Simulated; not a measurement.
Crystal: Nb2O5.

```
Nb O
1.0
     6.50374   -1.92941    0.00000
     6.50374    1.92941    0.00000
    -0.05884    0.00000    4.01819
Nb O
2 5
Cartesian
  1.9019 0.0000 0.2735
  11.0468 0.0000 3.7447
  4.0375 0.0000 3.9964
  8.9111 0.0000 0.0218
  0.0000 0.0000 0.0000
  1.9083 0.0000 2.0719
  11.0404 0.0000 1.9463
```

The cell comes from a database or a generator and needn't be the stable form of this composition.

- Program: an electronic-structure code
- Task: relaxation of cell and atoms
- Functional: PBE
- Dispersion: D3(BJ)
- Potentials or basis: built-in PAW
- Cutoff: 420 eV (not typed: the program's choice for these potentials)
- k mesh: 7 × 7 × 7
- Occupations: fermi-dirac, width 0.05 eV
- Spin: no spin polarisation

At the start: volume 14.41 Å³/atom.

Question: How do energy, volume and symmetry change on relaxing?

Answer: It ends after 8 steps and the volume is 14.12 Å³/atom (-2.0 %); space group C2/m (No. 12, to 0.05 Å).

The path:
| step | energy change (eV) | largest force (eV/Å) | volume (Å³) |
| --- | --- | --- | --- |
| 1 | 0.0000 | 0.5295 | 100.84 |
| 2 | -0.0385 | 0.0904 | 98.67 |
| 3 | -0.0384 | 0.0381 | 98.87 |
| 4 | -0.0384 | 0.0173 | 98.92 |
| 5 | -0.0384 | 0.0103 | 98.91 |
| 6 | -0.0321 | 0.0106 | 98.91 |
| 7 | -0.0324 | 0.0010 | 98.85 |
| 8 | -0.0322 | 0.0011 | 98.85 |

Final structure:
```cif
data_structure
_symmetry_space_group_name_H-M 'P 1'
_symmetry_Int_Tables_number 1
_cell_length_a 6.7456
_cell_length_b 6.7456
_cell_length_c 3.9922
_cell_angle_alpha 90.638
_cell_angle_beta 90.638
_cell_angle_gamma 32.968
_cell_volume 98.85
loop_
_atom_site_label
_atom_site_type_symbol
_atom_site_fract_x
_atom_site_fract_y
_atom_site_fract_z
_atom_site_occupancy
Nb1 Nb 0.14614 0.14614 0.06633 1
Nb2 Nb 0.85386 0.85386 0.93367 1
O1 O 0.31545 0.31545 0.99649 1
O2 O 0.68455 0.68455 0.00351 1
O3 O 0.00000 0.00000 0.00000 1
O4 O 0.14809 0.14809 0.51264 1
O5 O 0.85191 0.85191 0.48736 1
```

Caveat: the plane-wave basis is chosen anew once the cell has moved, so the energies of steps on either side of that aren't comparable; the pressure holds a Pulay correction of +0.6 GPa for the finite cutoff.

Cost: the PBE+D3(BJ) cell relaxation behind this (7 atoms in its input) took 60 s of wall time on 4 threads of Arm Neoverse V1, with a peak memory of 0.61 GiB. Launch command: `dft run input.yaml --threads 4 --pin off --max-ram 11264MiB --backend cpu --events-out ev --progress --plain --runs-dir out`. The host was shared, and the program was a development build.
